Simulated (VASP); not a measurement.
MgNiGe:

```
CELL_PARAMETERS angstrom
6.47418 0.00000 0.00000
0.00000 4.07161 0.00000
0.00000 0.00000 6.94261
ATOMIC_POSITIONS crystal
Mg 0.00194 0.25000 0.68763
Mg 0.49806 0.75000 0.18763
Mg 0.50194 0.25000 0.81237
Mg 0.99806 0.75000 0.31237
Ni 0.34605 0.25000 0.44589
Ni 0.15395 0.75000 0.94589
Ni 0.84605 0.25000 0.05411
Ni 0.65395 0.75000 0.55411
Ge 0.21043 0.25000 0.11862
Ge 0.28957 0.75000 0.61862
Ge 0.71043 0.25000 0.38138
Ge 0.78957 0.75000 0.88138
```

```yaml
Program: VASP 6.6.1
Task: relaxation of cell and atoms
Functional: LDA
Potentials_or_basis: VASP PAW LDA potentials, release 64 (Mg, Ni, Ge_d)
Cutoff: 600 eV
k_mesh: 6 × 10 × 6
Occupations: methfessel-paxton, width 0.1 eV
Spin: no spin polarisation
```

At the start: pressure -6.8 GPa; volume 15.25 Å³/atom.

Where does the relaxation end?

Over 11 steps the energy falls by 22.5 meV/atom and the volume is 14.29 Å³/atom (-6.3 %); space group Pnma (No. 62, to 0.05 Å).

The path:
| step | energy change (eV) | largest force (eV/Å) | pressure (GPa) | volume (Å³) |
| --- | --- | --- | --- | --- |
| 1 | 0.0000 | 0.1940 | -6.83 | 183.01 |
| 2 | -0.1982 | 0.2048 | 4.27 | 166.31 |
| 3 | -0.2650 | 0.0689 | 0.00 | 171.56 |
| 4 | -0.2685 | 0.0374 | -0.01 | 171.43 |
| 5 | -0.2689 | 0.0345 | 0.07 | 171.37 |
| 6 | -0.2689 | 0.0347 | 0.00 | 171.38 |
| 7 | -0.2694 | 0.0294 | 0.03 | 171.38 |
| 8 | -0.2701 | 0.0223 | 0.09 | 171.37 |
| 9 | -0.2703 | 0.0159 | -0.11 | 171.69 |
| 10 | -0.2703 | 0.0170 | -0.10 | 171.67 |
| 11 | -0.2705 | 0.0085 | 0.03 | 171.53 |

Final structure:
```cif
data_structure
_symmetry_space_group_name_H-M 'P 1'
_symmetry_Int_Tables_number 1
_cell_length_a 6.3443
_cell_length_b 4.0075
_cell_length_c 6.7465
_cell_angle_alpha 90.000
_cell_angle_beta 90.000
_cell_angle_gamma 90.000
_cell_volume 171.53
loop_
_atom_site_label
_atom_site_type_symbol
_atom_site_fract_x
_atom_site_fract_y
_atom_site_fract_z
_atom_site_occupancy
Mg1 Mg 0.00453 0.25000 0.68761 1
Mg2 Mg 0.49547 0.75000 0.18761 1
Mg3 Mg 0.50453 0.25000 0.81239 1
Mg4 Mg 0.99547 0.75000 0.31239 1
Ni1 Ni 0.34504 0.25000 0.44624 1
Ni2 Ni 0.15496 0.75000 0.94624 1
Ni3 Ni 0.84504 0.25000 0.05376 1
Ni4 Ni 0.65496 0.75000 0.55376 1
Ge1 Ge 0.20865 0.25000 0.11903 1
Ge2 Ge 0.29135 0.75000 0.61903 1
Ge3 Ge 0.70865 0.25000 0.38097 1
Ge4 Ge 0.79135 0.75000 0.88097 1
```

Timing: the LDA cell relaxation behind this (12 atoms in its input) took 24 min on 4 MPI ranks of Intel Xeon 6975P-C (Granite Rapids). Command: `mpirun -np 4 vasp_std > vasp.out`. The host was shared with other jobs, which can slow a run.
